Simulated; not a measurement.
Runs of the program on Sr2CuO3. The structure is orthorhombic, space group Immm (No. 71). Conventional cell: a = 3.485 Å, b = 3.912 Å, c = 12.688 Å, α = 90.00°, β = 90.00°, γ = 90.00°. Around Sr (site symmetry mm2) lie 7 O at 2.52 to 2.62 Å. Cu (site symmetry mmm) has 4 O at 1.95 to 1.96 Å as nearest neighbours. O (site symmetry mmm) is surrounded by 2 Cu at 1.96 Å. Around O (site symmetry mm2) lie 1 Cu at 1.95 Å.

```tsv
task	level	cell	cutoff (eV)	points for each segment of the path	gap on the mesh (eV)	pressure (GPa)	relaxed volume (Å³/atom)	largest force (eV/Å)
relaxation of cell and atoms	RPBE+D4	relaxed	420	-	-	0.0	14.76	-
single point	PBE	as given	350	-	none	(a)	-	0.17
band structure	PBE	as given	420	14	none	3.1	-	0.17
relaxation of cell and atoms	PBE+D4	relaxed	420	-	none	0.0	14.52	-
```

Alike in all rows: potentials or basis built-in PAW; no spin polarisation; k mesh 10 × 10 × 10; smearing fermi-dirac 0.05 eV.

Problem. Estimate the missing entries.

Solution. (a) 3.0.

Caveats: the run has no spin polarisation; an odd number of electrons without spin polarisation forces a metal (some runs); a magnetic or distorted state may lie lower (some runs); semilocal functionals often make such compounds metallic where correlation or magnetic order opens a gap, which also shifts bond lengths (some runs); the plane-wave basis is chosen anew once the cell has moved, so the energies of steps on either side of that aren't comparable (some runs); the PAW data sets come from PBE, with cores solved anew for the run's functional, which leaves a small shift of forces and pressure (some runs); the pressure holds a Pulay correction of +4.6 GPa for the finite cutoff (some runs).

A k mesh can miss the band edges, and the runs leave out spin-orbit coupling on Sr.

A gap of «none» marks a metal or a gap under the smearing width.

Wall times with 6 atoms in the input: PBE single point, 12 s; PBE band structure, 29 s; PBE+D4 cell relaxation, 2.4 min; RPBE+D4 cell relaxation, 2.5 min. They ran on 2 threads of Arm Neoverse V1. Launch command: `dft run input.yaml --threads 2 --pin off --max-ram 5120MiB --backend cpu --events-out ev --progress --plain --runs-dir out`. This isn't a like-for-like benchmark. The hosts were shared with other jobs. The program was a development build.
